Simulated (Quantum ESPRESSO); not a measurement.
# TiC (Fm-3m) in Quantum ESPRESSO: notebook

The runs below take TiC through band structure, real-space fields, with optB88-vdW, rev-vdW-DF2, SCAN.

Program: Quantum ESPRESSO 7.5. These are calculated values, not measurements. Logs are shortened: lines on timing, memory, paths and dates and some standing lists are left out, and cuts for length are marked.

## Step 1: Starting point

The structure is cubic, space group Fm-3m (No. 225). Conventional cell: a = 4.331 Å, b = 4.331 Å, c = 4.331 Å, α = 90.00°, β = 90.00°, γ = 90.00°. Ti (site symmetry m-3m) has 6 C at 2.17 Å as nearest neighbours. C (site symmetry m-3m) has 6 Ti at 2.17 Å as nearest neighbours.

The cell is a database's computed one.

## Step 2: Band structure, optB88-vdW

The input, pw.in:

```
&CONTROL
  calculation = 'scf'
  prefix = 'pwscf'
  outdir = './tmp'
  pseudo_dir = './pseudo'
  tprnfor = .true.
  tstress = .true.
  disk_io = 'low'
/
&SYSTEM
  ibrav = 0
  A = 3.06278896
  nat = 2
  ntyp = 2
  ecutwfc = 84
  nbnd = 14
  input_dft = 'vdw-df-obk8'
  occupations = 'smearing'
  smearing = 'fd'
  degauss = 0.00367493
/
&ELECTRONS
  conv_thr = 4d-10
  electron_maxstep = 120
  mixing_beta = 0.5
/
ATOMIC_SPECIES
Ti    47.8670 Ti.upf
C     12.0110 C.upf
CELL_PARAMETERS alat
   0.0000000000    0.7071067814    0.7071067814
   0.7071067814    0.0000000000    0.7071067814
   0.7071067814    0.7071067814    0.0000000000
ATOMIC_POSITIONS alat
Ti     0.0000000000    0.0000000000    0.0000000000
C      0.7071067814    0.7071067814    0.7071067814
K_POINTS automatic
11 11 11 0 0 0
```

The input, pp_density.in:

```
&INPUTPP
  prefix = 'pwscf'
  outdir = './tmp'
  filplot = 'density.dat'
  plot_num = 0
/
&PLOT
  nfile = 1
  filepp(1) = 'density.dat'
  iflag = 3
  output_format = 6
  fileout = 'density.cube'
/
```

The input, pp_potential.in:

```
&INPUTPP
  prefix = 'pwscf'
  outdir = './tmp'
  filplot = 'potential.dat'
  plot_num = 11
/
&PLOT
  nfile = 1
  filepp(1) = 'potential.dat'
  iflag = 3
  output_format = 6
  fileout = 'potential.cube'
/
```

The input, pp_elf.in:

```
&INPUTPP
  prefix = 'pwscf'
  outdir = './tmp'
  filplot = 'elf.dat'
  plot_num = 8
/
&PLOT
  nfile = 1
  filepp(1) = 'elf.dat'
  iflag = 3
  output_format = 6
  fileout = 'elf.cube'
/
```

The input, bands.in:

```
&CONTROL
  calculation = 'bands'
  prefix = 'pwscf'
  outdir = './tmp'
  pseudo_dir = './pseudo'
  disk_io = 'low'
  verbosity = 'high'
/
&SYSTEM
  ibrav = 0
  A = 3.06278896
  nat = 2
  ntyp = 2
  ecutwfc = 84
  nbnd = 14
  input_dft = 'vdw-df-obk8'
  occupations = 'smearing'
  smearing = 'fd'
  degauss = 0.00367493
/
&ELECTRONS
  conv_thr = 1d-08
  electron_maxstep = 120
  mixing_beta = 0.5
  diago_full_acc = .true.
/
ATOMIC_SPECIES
Ti    47.8670 Ti.upf
C     12.0110 C.upf
CELL_PARAMETERS alat
   0.0000000000    0.7071067814    0.7071067814
   0.7071067814    0.0000000000    0.7071067814
   0.7071067814    0.7071067814    0.0000000000
ATOMIC_POSITIONS alat
Ti     0.0000000000    0.0000000000    0.0000000000
C      0.7071067814    0.7071067814    0.7071067814
K_POINTS crystal
60
 0.0000000000  0.0000000000  0.0000000000 1
 0.0625000000  0.0000000000  0.0625000000 1
 0.1250000000  0.0000000000  0.1250000000 1
 0.1875000000  0.0000000000  0.1875000000 1
 0.2500000000  0.0000000000  0.2500000000 1
 0.3125000000  0.0000000000  0.3125000000 1
 0.3750000000  0.0000000000  0.3750000000 1
 0.4375000000  0.0000000000  0.4375000000 1
 0.5000000000  0.0000000000  0.5000000000 1
 0.5000000000  0.0625000000  0.5625000000 1
 0.5000000000  0.1250000000  0.6250000000 1
 0.5000000000  0.1875000000  0.6875000000 1
 0.5000000000  0.2500000000  0.7500000000 1
 0.4375000000  0.3125000000  0.7500000000 1
 0.3750000000  0.3750000000  0.7500000000 1
 0.3375000000  0.3375000000  0.6750000000 1
 0.3000000000  0.3000000000  0.6000000000 1
 0.2625000000  0.2625000000  0.5250000000 1
 0.2250000000  0.2250000000  0.4500000000 1
 0.1875000000  0.1875000000  0.3750000000 1
 0.1500000000  0.1500000000  0.3000000000 1
 0.1125000000  0.1125000000  0.2250000000 1
 0.0750000000  0.0750000000  0.1500000000 1
 0.0375000000  0.0375000000  0.0750000000 1
 0.0000000000  0.0000000000  0.0000000000 1
 0.0625000000  0.0625000000  0.0625000000 1
 0.1250000000  0.1250000000  0.1250000000 1
 0.1875000000  0.1875000000  0.1875000000 1
 0.2500000000  0.2500000000  0.2500000000 1
 0.3125000000  0.3125000000  0.3125000000 1
 0.3750000000  0.3750000000  0.3750000000 1
 0.4375000000  0.4375000000  0.4375000000 1
 0.5000000000  0.5000000000  0.5000000000 1
 0.5250000000  0.4500000000  0.5250000000 1
 0.5500000000  0.4000000000  0.5500000000 1
 0.5750000000  0.3500000000  0.5750000000 1
 0.6000000000  0.3000000000  0.6000000000 1
 0.6250000000  0.2500000000  0.6250000000 1
 0.5833333333  0.2500000000  0.6666666667 1
 0.5416666667  0.2500000000  0.7083333333 1
 0.5000000000  0.2500000000  0.7500000000 1
 0.5000000000  0.2857142857  0.7142857143 1
 0.5000000000  0.3214285714  0.6785714286 1
 0.5000000000  0.3571428571  0.6428571429 1
 0.5000000000  0.3928571429  0.6071428571 1
 0.5000000000  0.4285714286  0.5714285714 1
 0.5000000000  0.4642857143  0.5357142857 1
 0.5000000000  0.5000000000  0.5000000000 1
 0.4821428571  0.4821428571  0.5357142857 1
 0.4642857143  0.4642857143  0.5714285714 1
 0.4464285714  0.4464285714  0.6071428571 1
 0.4285714286  0.4285714286  0.6428571429 1
 0.4107142857  0.4107142857  0.6785714286 1
 0.3928571429  0.3928571429  0.7142857143 1
 0.3750000000  0.3750000000  0.7500000000 1
 0.6250000000  0.2500000000  0.6250000000 1
 0.5937500000  0.1875000000  0.5937500000 1
 0.5625000000  0.1250000000  0.5625000000 1
 0.5312500000  0.0625000000  0.5312500000 1
 0.5000000000  0.0000000000  0.5000000000 1
```

Potentials or basis: PseudoDojo 0.4.1 SR PBE standard.

Run with:

```
$ OMP_NUM_THREADS=1 pw.x -in pw.in > pw.out
$ OMP_NUM_THREADS=1 pp.x -in pp_density.in > pp_density.out
$ OMP_NUM_THREADS=1 pp.x -in pp_potential.in > pp_potential.out
$ OMP_NUM_THREADS=1 pp.x -in pp_elf.in > pp_elf.out
$ OMP_NUM_THREADS=1 pw.x -in bands.in > bands.out
```

pw.out:

```text
This program is part of the open-source Quantum ESPRESSO suite
     for quantum simulation of materials; please cite
         "P. Giannozzi et al., J. Phys.:Condens. Matter 21 395502 (2009);
         "P. Giannozzi et al., J. Phys.:Condens. Matter 29 465901 (2017);
         "P. Giannozzi et al., J. Chem. Phys. 152 154105 (2020);
     in publications or presentations arising from this work. More details at

     IMPORTANT: XC functional enforced from input :
     Exchange-correlation= VDW-DF-OBK8
                           (   1   4  23   0   1   0   0)
     Any further DFT definition will be discarded
     Please, verify this is what you really want

     Message from routine setup:
     using ibrav=0 with symmetry is DISCOURAGED, use correct ibrav instead

     G-vector sticks info
     --------------------
     sticks:   dense  smooth     PW     G-vecs:    dense   smooth      PW
     Sum         769     769    241                14211    14211    2421

     Using Slab Decomposition

     bravais-lattice index     =            0
     lattice parameter (alat)  =       5.7878  a.u.
     unit-cell volume          =     137.0985 (a.u.)^3
     number of atoms/cell      =            2
     number of atomic types    =            2
     number of electrons       =        16.00
     number of Kohn-Sham states=           14
     kinetic-energy cutoff     =      84.0000  Ry
     charge density cutoff     =     336.0000  Ry
     scf convergence threshold =      4.0E-10
     mixing beta               =       0.5000
     number of iterations used =            8  plain     mixing
     Exchange-correlation= VDW-DF-OBK8
                           (   1   4  23   0   1   0   0)

     celldm(1)=   5.787832  celldm(2)=   0.000000  celldm(3)=   0.000000
     celldm(4)=   0.000000  celldm(5)=   0.000000  celldm(6)=   0.000000

     crystal axes: (cart. coord. in units of alat)
               a(1) = (   0.000000   0.707107   0.707107 )
               a(2) = (   0.707107   0.000000   0.707107 )
               a(3) = (   0.707107   0.707107   0.000000 )

     reciprocal axes: (cart. coord. in units 2 pi/alat)
               b(1) = ( -0.707107  0.707107  0.707107 )
               b(2) = (  0.707107 -0.707107  0.707107 )
               b(3) = (  0.707107  0.707107 -0.707107 )

     PseudoPot. # 1 for Ti read from file:
     Ti.upf
     Pseudo is Norm-conserving + core correction, Zval = 12.0
     Generated using ONCVPSP code by D. R. Hamann
     Using radial grid of 1586 points,  6 beta functions with:
                l(1) =   0
                l(2) =   0
                l(3) =   1
                l(4) =   1
                l(5) =   2
                l(6) =   2

     PseudoPot. # 2 for C  read from file:
     C.upf
     Pseudo is Norm-conserving + core correction, Zval =  4.0
     Generated using ONCVPSP code by D. R. Hamann
     Using radial grid of 1248 points,  4 beta functions with:
                l(1) =   0
                l(2) =   0
                l(3) =   1
                l(4) =   1

     atomic species   valence    mass     pseudopotential
     Ti               12.00    47.86700     Ti( 1.00)
     C                 4.00    12.01100     C ( 1.00)

     48 Sym. Ops., with inversion, found

   Cartesian axes

     site n.     atom                  positions (alat units)
         1        Ti     tau(   1) = (   0.0000000   0.0000000   0.0000000  )
         2        C      tau(   2) = (   0.7071068   0.7071068   0.7071068  )

     number of k points=    56  Fermi-Dirac smearing, width (Ry)=  0.0037
                       cart. coord. in units 2pi/alat
        k(    1) = (   0.0000000   0.0000000   0.0000000), wk =   0.0015026
        k(    2) = (   0.0642824   0.0642824  -0.0642824), wk =   0.0120210
        k(    3) = (   0.1285649   0.1285649  -0.1285649), wk =   0.0120210
        k(    4) = (   0.1928473   0.1928473  -0.1928473), wk =   0.0120210
        k(    5) = (   0.2571297   0.2571297  -0.2571297), wk =   0.0120210
        k(    6) = (   0.3214122   0.3214122  -0.3214122), wk =   0.0120210
[... 48 lines left out ...]
        k(   55) = (  -0.0642824  -0.4499770   0.7071068), wk =   0.0360631
        k(   56) = (   0.0000000  -0.3856946   0.6428243), wk =   0.0360631

     Dense  grid:    14211 G-vectors     FFT dimensions: (  36,  36,  36)

     Initial potential from superposition of free atoms

     starting charge      15.9984, renormalised to      16.0000

     %%%%%%%%%%%%%%%%%%%%%%%%%%%%%%%%%%%%%%%%%%%%%%%%%%%%%%%%%%%%%%%%%%%%%%%%
     %                                                                      %
     % You are using vdW-DF, which was implemented by the Thonhauser group. %
     % Please cite the following two papers that made this development      %
     % possible and the two reviews that describe the various versions:     %
     %                                                                      %
     %   T. Thonhauser et al., PRL 115, 136402 (2015).                      %
     %   T. Thonhauser et al., PRB 76, 125112 (2007).                       %
     %   K. Berland et al., Rep. Prog. Phys. 78, 066501 (2015).             %
     %   D.C. Langreth et al., J. Phys.: Condens. Matter 21, 084203 (2009). %
     %                                                                      %
     % If you are calculating stress with vdW-DF, please also cite:         %
     %                                                                      %
     %   R. Sabatini et al., J. Phys.: Condens. Matter 24, 424209 (2012).   %
     %                                                                      %
     %%%%%%%%%%%%%%%%%%%%%%%%%%%%%%%%%%%%%%%%%%%%%%%%%%%%%%%%%%%%%%%%%%%%%%%%

     %%%%%%%%%%%%%%%%%%%%%%%%%%%%%%%%%%%%%%%%%%%%%%%%%%%%%%%%%%%%%%%%%%%%%%%%
     %                                                                      %
     %  vdW-DF NEWS:                                                        %
     %                                                                      %
     %  * vdW-DF3 is now available. DOI: 10.1021/acs.jctc.0c00471           %
     %    use with input_dft = 'vdW-DF3-opt1' or 'vdW-DF3-opt2'             %
     %                                                                      %
     %  * Unscreened and range-separated hybrid vdW-DF-cx functionals       %
     %    DOI: 10.1063/1.4986522 and 10.1088/1361-648X/ac2ad2               %
     %    use with input_dft = 'vdW-DF-cx0'    and 'vdW-DF-ahcx'            %
     %  * Unscreened and range-separated hybrid vdW-DF2-b86r functionals    %
     %    DOI: 10.1063/1.4986522 and DOI: 10.1103/PhysRevX.12.041003        %
     %    use with input_dft = 'vdW-DF2-br0' and 'vdW-DF2-ahbr'             %
     %                                                                      %
     %%%%%%%%%%%%%%%%%%%%%%%%%%%%%%%%%%%%%%%%%%%%%%%%%%%%%%%%%%%%%%%%%%%%%%%%

     Starting wfcs are   14 randomized atomic wfcs

     Self-consistent Calculation

     iteration #  1     ecut=    84.00 Ry     beta= 0.50
     Davidson diagonalization with overlap
     ethr =  1.00E-02,  avg # of iterations =  3.8

     total energy              =    -130.80445622 Ry
     estimated scf accuracy    <       0.87076645 Ry

     iteration #  2     ecut=    84.00 Ry     beta= 0.50
     Davidson diagonalization with overlap
     ethr =  5.44E-03,  avg # of iterations =  2.1
[... 64 lines left out ...]
     total energy              =    -131.18484955 Ry
     estimated scf accuracy    <          5.3E-10 Ry

     iteration # 12     ecut=    84.00 Ry     beta= 0.50
     Davidson diagonalization with overlap
     ethr =  3.32E-12,  avg # of iterations =  2.0

     End of self-consistent calculation

          k = 0.0000 0.0000 0.0000 (  1807 PWs)   bands (ev):

   -41.9573 -18.0075 -18.0075 -18.0075   2.3047  15.3465  15.3465  15.3465
    16.2964  16.2964  16.2964  16.3456  16.3456  25.2657

          k = 0.0643 0.0643-0.0643 (  1804 PWs)   bands (ev):

   -41.9515 -18.0482 -18.0113 -18.0113   2.4898  14.5312  14.7892  14.7892
    15.6616  15.6616  16.7043  17.8059  17.8059  25.5826

          k = 0.1286 0.1286-0.1286 (  1793 PWs)   bands (ev):
[... 161 lines left out ...]
   -41.8622 -18.4322 -18.1717 -18.1717   4.5161  11.2191  13.1324  14.5812
    14.5812  17.3053  18.1860  18.1860  20.5205  26.5545

          k =-0.0000-0.6428 0.6428 (  1764 PWs)   bands (ev):

   -41.8603 -18.4296 -18.1929 -18.1689   4.6028  11.3084  12.7189  14.1930
    14.9035  17.8972  18.0863  18.1863  20.3829  26.7740

          k = 0.2571 0.1286 0.0000 (  1786 PWs)   bands (ev):

   -41.9236 -18.1955 -18.0722 -18.0330   3.4144  12.0546  13.4911  13.4946
    15.5194  16.7784  17.9581  18.4632  20.6384  26.8357

          k = 0.3214 0.1928-0.0643 (  1789 PWs)   bands (ev):

   -41.9054 -18.2976 -18.1040 -18.0450   4.1035  11.1302  12.5765  12.8984
    15.9726  17.2313  18.1978  19.3673  21.6774  26.6302

          k = 0.3857 0.2571-0.1286 (  1786 PWs)   bands (ev):
[... 31 lines left out ...]
   -41.8767 -18.3822 -18.2082 -18.0825   5.1766  10.1661  11.8393  12.1552
    16.8777  17.6900  18.4937  19.8663  22.0544  26.3737

          k = 0.0000-0.2571 0.3857 (  1779 PWs)   bands (ev):

   -41.8897 -18.3418 -18.1690 -18.0601   4.6783  10.5691  12.2742  12.3152
    16.3727  17.7082  18.5246  19.2727  22.1885  26.7940

          k = 0.5143 0.1286 0.0000 (  1779 PWs)   bands (ev):

   -41.8757 -18.3730 -18.1661 -18.1370   4.5881  10.7820  12.7311  13.4822
    15.2710  17.6773  18.4469  18.6766  21.1273  27.7589

          k =-0.1286-0.5143 0.6428 (  1777 PWs)   bands (ev):

   -41.8668 -18.3876 -18.2117 -18.1467   4.8789  10.9032  12.0857  12.9608
    15.9199  17.9127  18.3371  19.1552  20.8208  27.8142

          k =-0.0643-0.4500 0.5785 (  1775 PWs)   bands (ev):
[... 31 lines left out ...]
   -41.8616 -18.3655 -18.2492 -18.1724   5.0094  11.2298  11.9085  12.3613
    16.6184  17.8792  18.1979  19.2556  20.3285  28.6503

          k = 0.0000-0.3857 0.6428 (  1777 PWs)   bands (ev):

   -41.8610 -18.3227 -18.3011 -18.1689   5.1286  11.3521  11.5112  12.1733
    17.1483  17.5549  18.2238  19.8286  19.9749  28.4174

     the Fermi energy is    14.7147 ev

!    total energy              =    -131.18484955 Ry
     estimated scf accuracy    <          2.4E-12 Ry
     smearing contrib. (-TS)   =      -0.00017598 Ry
     internal energy E=F+TS    =    -131.18467357 Ry

     The total energy is F=E-TS. E is the sum of the following terms:
     one-electron contribution =     -29.58113142 Ry
     hartree contribution      =      22.88564046 Ry
     xc contribution           =     -22.08617243 Ry
     ewald contribution        =    -102.40301018 Ry

     convergence has been achieved in  12 iterations

     Forces acting on atoms (cartesian axes, Ry/au):

     atom    1 type  1   force =     0.00000000    0.00000000    0.00000000
     atom    2 type  2   force =     0.00000000    0.00000000    0.00000000

     Total force =     0.000000     Total SCF correction =     0.000000

     Computing stress (Cartesian axis) and pressure

          total   stress  (Ry/bohr**3)                   (kbar)     P=        8.32
   0.00005656  -0.00000000  -0.00000000            8.32       -0.00       -0.00
  -0.00000000   0.00005656  -0.00000000           -0.00        8.32       -0.00
  -0.00000000  -0.00000000   0.00005656           -0.00       -0.00        8.32

=------------------------------------------------------------------------------=
   JOB DONE.
=------------------------------------------------------------------------------=
```

Run time: 6.4 min. Hardware: 1 thread of Intel Xeon at 2.60GHz (Ice Lake), shared host; peak memory 0.1 GiB.

What came out:

| Item | Value |
| --- | --- |
| Free energy | -1784.8608 eV |
| Pressure | 0.8 GPa |
| Band gap on the k mesh | none (metal or under the smearing width) |

Levels at the corners of the path, in eV from the Fermi level:
| point | band 5 | band 6 | band 7 | band 8 | band 9 | band 10 | band 11 | band 12 |
| --- | --- | --- | --- | --- | --- | --- | --- | --- |
| Γ | -12.41 | 0.63 | 0.63 | 0.63 | 1.58 | 1.58 | 1.58 | 1.63 |
| X | -10.19 | -3.41 | -1.62 | -0.10 | -0.10 | 2.61 | 3.42 | 3.42 |
| W | -9.60 | -3.14 | -3.14 | -2.77 | 2.71 | 2.71 | 3.43 | 5.01 |
| K | -9.67 | -3.48 | -3.34 | -1.80 | 1.40 | 3.05 | 3.73 | 5.34 |
| Γ | -12.41 | 0.63 | 0.63 | 0.63 | 1.58 | 1.58 | 1.58 | 1.63 |
| L | -8.97 | -5.83 | -2.98 | -2.98 | 2.82 | 2.82 | 4.01 | 8.05 |
| U | -9.67 | -3.48 | -3.34 | -1.80 | 1.40 | 3.05 | 3.73 | 5.34 |
| W | -9.60 | -3.14 | -3.14 | -2.77 | 2.71 | 2.71 | 3.43 | 5.01 |
| L | -8.97 | -5.83 | -2.98 | -2.98 | 2.82 | 2.82 | 4.01 | 8.05 |
| K | -9.67 | -3.48 | -3.34 | -1.80 | 1.40 | 3.05 | 3.73 | 5.34 |
| U | -9.67 | -3.48 | -3.34 | -1.80 | 1.40 | 3.05 | 3.73 | 5.34 |
| X | -10.19 | -3.41 | -1.62 | -0.10 | -0.10 | 2.61 | 3.42 | 3.42 |

Caveat: the potentials were made for another functional, which shifts forces and pressure.

## Step 3: Band structure, rev-vdW-DF2

The input, pw.in:

```
&CONTROL
  calculation = 'scf'
  prefix = 'pwscf'
  outdir = './tmp'
  pseudo_dir = './pseudo'
  tprnfor = .true.
  tstress = .true.
  disk_io = 'low'
/
&SYSTEM
  ibrav = 0
  nat = 2
  ntyp = 2
  ecutwfc = 84
  nbnd = 14
  input_dft = 'vdw-df2-b86r'
  occupations = 'smearing'
  smearing = 'fd'
  degauss = 0.00367493
/
&ELECTRONS
  conv_thr = 4d-10
  electron_maxstep = 120
  mixing_beta = 0.5
/
ATOMIC_SPECIES
Ti    47.8670 Ti.upf
C     12.0110 C.upf
CELL_PARAMETERS bohr
   0.0000000000    4.0926154775    4.0926154775
   4.0926154775    0.0000000000    4.0926154775
   4.0926154775    4.0926154775    0.0000000000
ATOMIC_POSITIONS bohr
Ti     0.0000000000    0.0000000000    0.0000000000
C      4.0926154775    4.0926154775    4.0926154775
K_POINTS automatic
11 11 11 0 0 0
```

pp_density.in is that of step 2.

pp_potential.in is that of step 2.

pp_elf.in is that of step 2.

bands.in: that of step 2 with these lines changed.

```diff
@@ -10,3 +10,2 @@
   ibrav = 0
-  A = 3.06278896
   nat = 2
@@ -15,3 +14,3 @@
   nbnd = 14
-  input_dft = 'vdw-df-obk8'
+  input_dft = 'vdw-df2-b86r'
   occupations = 'smearing'
@@ -29,9 +28,9 @@
 C     12.0110 C.upf
-CELL_PARAMETERS alat
-   0.0000000000    0.7071067814    0.7071067814
-   0.7071067814    0.0000000000    0.7071067814
-   0.7071067814    0.7071067814    0.0000000000
-ATOMIC_POSITIONS alat
+CELL_PARAMETERS bohr
+   0.0000000000    4.0926154775    4.0926154775
+   4.0926154775    0.0000000000    4.0926154775
+   4.0926154775    4.0926154775    0.0000000000
+ATOMIC_POSITIONS bohr
 Ti     0.0000000000    0.0000000000    0.0000000000
-C      0.7071067814    0.7071067814    0.7071067814
+C      4.0926154775    4.0926154775    4.0926154775
 K_POINTS crystal
```

Potentials or basis: PseudoDojo 0.4.1 SR PBE standard.

Run with:

```
$ OMP_NUM_THREADS=1 pw.x -in pw.in > pw.out
$ OMP_NUM_THREADS=1 pp.x -in pp_density.in > pp_density.out
$ OMP_NUM_THREADS=1 pp.x -in pp_potential.in > pp_potential.out
$ OMP_NUM_THREADS=1 pp.x -in pp_elf.in > pp_elf.out
$ OMP_NUM_THREADS=1 pw.x -in bands.in > bands.out
```

Run time: 6.3 min. Hardware: 1 thread of Intel Xeon at 2.60GHz (Ice Lake), shared host; peak memory 0.09 GiB.

Results (log left out):

```yaml
Free_energy: -1781.6960 eV
Pressure: -2.1 GPa
Band_gap_on_the_k_mesh: none (metal or under the smearing width)
```

Levels at the corners of the path, in eV from the Fermi level:
```csv
point,band 6,band 7,band 8,band 9,band 10,band 11
Γ,0.63,0.63,0.63,1.61,1.61,1.61
X,-3.46,-1.67,-0.09,-0.09,2.67,3.47
W,-3.19,-3.19,-2.77,2.73,2.73,3.47
K,-3.52,-3.39,-1.79,1.40,3.08,3.77
Γ,0.63,0.63,0.63,1.61,1.61,1.61
L,-5.89,-2.97,-2.97,2.86,2.86,4.05
U,-3.52,-3.39,-1.79,1.40,3.08,3.77
W,-3.19,-3.19,-2.77,2.73,2.73,3.47
L,-5.89,-2.97,-2.97,2.86,2.86,4.05
K,-3.52,-3.39,-1.79,1.40,3.08,3.77
U,-3.52,-3.39,-1.79,1.40,3.08,3.77
X,-3.46,-1.67,-0.09,-0.09,2.67,3.47
```

Caveat: the potentials were made for another functional, which shifts forces and pressure.

(Continued in part 2 of 2.)
